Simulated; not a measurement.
CdTe with potassium replacing Cd — gradients around a point defect

Defect: potassium replacing Cd, cell charge -1, 54 atoms; a supercell of CdTe (zinc blende type, F-43m) built from a COD entry, with the ions relaxed around the defect (PBE).

Space group F-43m (No. 216); a = 19.2300 Å.

| site | Wyckoff | site symmetry | x | y | z |
| --- | --- | --- | --- | --- | --- |
| K | 4a | -43m | 0.0000 | 0.0000 | 0.0000 |
| Cd2 | 48h | ..m | 0.1677 | 0.0000 | 0.1677 |
| Cd5 | 16e | .3m | 0.3329 | 0.8329 | 0.1671 |
| Cd9 | 16e | .3m | 0.6665 | 0.6665 | 0.3335 |
| Cd15 | 24f | 2.mm | 0.5000 | 0.6670 | 0.5000 |
| Te28 | 16e | .3m | 0.0912 | 0.9088 | 0.0912 |
| Te29 | 24g | 2.mm | 0.2500 | 0.9166 | 0.2500 |
| Te33 | 48h | ..m | 0.5835 | 0.7500 | 0.4165 |
| Te41 | 16e | .3m | 0.4165 | 0.5835 | 0.4165 |
| Te54 | 4c | -43m | 0.7500 | 0.2500 | 0.7500 |

One atom of each set is listed; the run and its k-mesh use a cell of 54 atoms with edges of 13.60, 13.60, 13.60 Å.

The numbers come from a DFT calculation (PBE, plane waves and PAW, scalar-relativistic, 420 eV cutoff, Γ-centred 2×2×2 k-points, Fermi–Dirac smearing 0.01 eV, cell charge -1).

Conventions: |V_zz| ≥ |V_yy| ≥ |V_xx|, η = (V_xx − V_yy)/V_zz, C_Q = eQV_zz/h.

Moments used: Q(39K) = 60.30 mb. A dash for C_Q marks nuclei without such a moment.

Problem. List the sites by distance from the defect with their parameters.

Solution. The run is not spin-polarised.

| site | atoms alike | distance (Å) | V_zz (10²¹ V/m²) | η | C_Q (MHz) |
| --- | --- | --- | --- | --- | --- |
| K | 1 | 0.00 | 0.00 | – | 0 |
| Te28 | 4 | 3.04 | -39.0 | 0.00 | – |
| Cd2 | 12 | 4.56 | 2.26 | 0.96 | – |
| Te33 | 12 | 5.32 | 1.44 | 0.23 | – |
| Cd15 | 6 | 6.40 | -0.26 | 0.64 | – |
| Te29 | 6 | 6.99 | -6.76 | 0.02 | – |
| Cd9 | 4 | 7.85 | 0.56 | 0.00 | – |
| Cd5 | 4 | 7.85 | 0.89 | 0.00 | – |
| Te41 | 4 | 8.33 | -0.75 | 0.00 | – |
| Te54 | 1 | 8.33 | 0.00 | – | – |

In the pure host every site is cubic and has no gradient, so all of these come from the defect and its images.

The impurity has 4 Te at 3.04 Å.

The defect repeats with the cell of 54 atoms, so it feels its images. Te29, Cd9, Cd5, Te41 and Te54 lie about as near to a second image as to the first, so V_zz and η there (zeros too) aren't those beside a lone defect. The relaxation keeps the site symmetry -43m of the start, so the impurity can't leave its site; a start off the site could end lower. A uniform background compensates the cell's charge. Without spin–orbit coupling the gradients at and beside Te can be off by some per cent, at some sites by more. With a gap of 0.8 eV on this mesh, small gradients can still move by 0.1 × 10²¹ V/m² or more as the k-mesh gets denser. Where η is near 1 the sign of V_zz means little.

The relaxation (4 steps) took 5.9 min of wall time (22 min of CPU time) and 6.2 GiB at its peak, on 4 threads of Arm Neoverse V1 (aarch64; 8 cores open to the job, memory cap 10.0 GiB, no GPU), a shared host with a load of 0.2 a core.
